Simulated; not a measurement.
ZnCdTe2 (R3m), stationary points along a deformation path

The calculation used an electronic-structure code, DFT PBE, scalar-relativistic, plane waves, PAW. The runs took a 420 eV cutoff, a Γ-centred 9×9×9 mesh and Gaussian smearing (0.05 eV). No spin polarisation. Energies are free energies at this smearing, counted from the undisturbed cell; pressure is positive in compression.

Zero of the scan (as given, not relaxed at this level; it stands at -0.1 GPa, and it needn't be the usual structure):

```xyz
4
Lattice="2.2666 1.3086 7.3999 -2.2666 1.3086 7.3999 0.0000 -2.6173 7.3999" Properties=species:S:1:pos:R:3 pbc="T T T"
Zn    0.0000    0.0000   11.1045
Cd    0.0000    0.0000   22.1863
Te    0.0000    0.0000   19.3211
Te    0.0000    0.0000    8.4374
```

At fixed volume and fractional coordinates, lengths along (0.000, 0.000, 1.000) are scaled against those across it; ρ is that ratio over its starting value. V = 32.924 Å³/atom. Δσ is the stress along the axis less the mean stress across it (compression positive).

| ρ | ΔE (meV/atom) | Δσ (GPa) | space group |
| --- | --- | --- | --- |
| 0.850 | 157.2 | 15.32 | R3m |
| 0.920 | 38.7 | 6.90 | R3m |
| 1.000 | 0.0 | 0.20 | R3m |
| 1.100 | 36.1 | -5.43 | R3m |
| 1.200 | 124.6 | -9.26 | R3m |

Problem. How does the stress give the slope of the energy, and where is the energy stationary?

Solution. Along the path d ln(length) is 2/3 d ln ρ on the axis and −1/3 d ln ρ across it, so dE/d ln ρ = −(2/3) V Δσ: the energy falls with ρ where Δσ is positive. Δσ vanishes or changes sign between ρ = 1.000 and 1.100, a minimum (near 1.00 by linear interpolation). Pairs of stationary points between two samples would go unseen, and could change a minimum read from distant neighbours into a maximum.

Problem. Integrate that slope from ρ = 1 to 0.850 by the trapezoid rule.

Solution. With V/N in Å³ and 1 eV/Å³ = 160.2 GPa the slopes at ρ = 1.000, 0.920, 0.850 are -28, -946, -2099 meV/atom per unit of ln ρ. The steps add 40.6 + 120.5 = 161.1 meV/atom, against 157.2 from the energies; the trapezoid rule misses the curvature of the slope within each step.

Forces appear on the atoms along this scan, and letting them relax would lower the energy and soften the response.

Time and hardware: 5 of the runs behind this (PBE single point; inputs of 4 atoms) took 19 to 21 s of wall time each (median 21 s), on one thread (processor not recorded). The program was a development build.
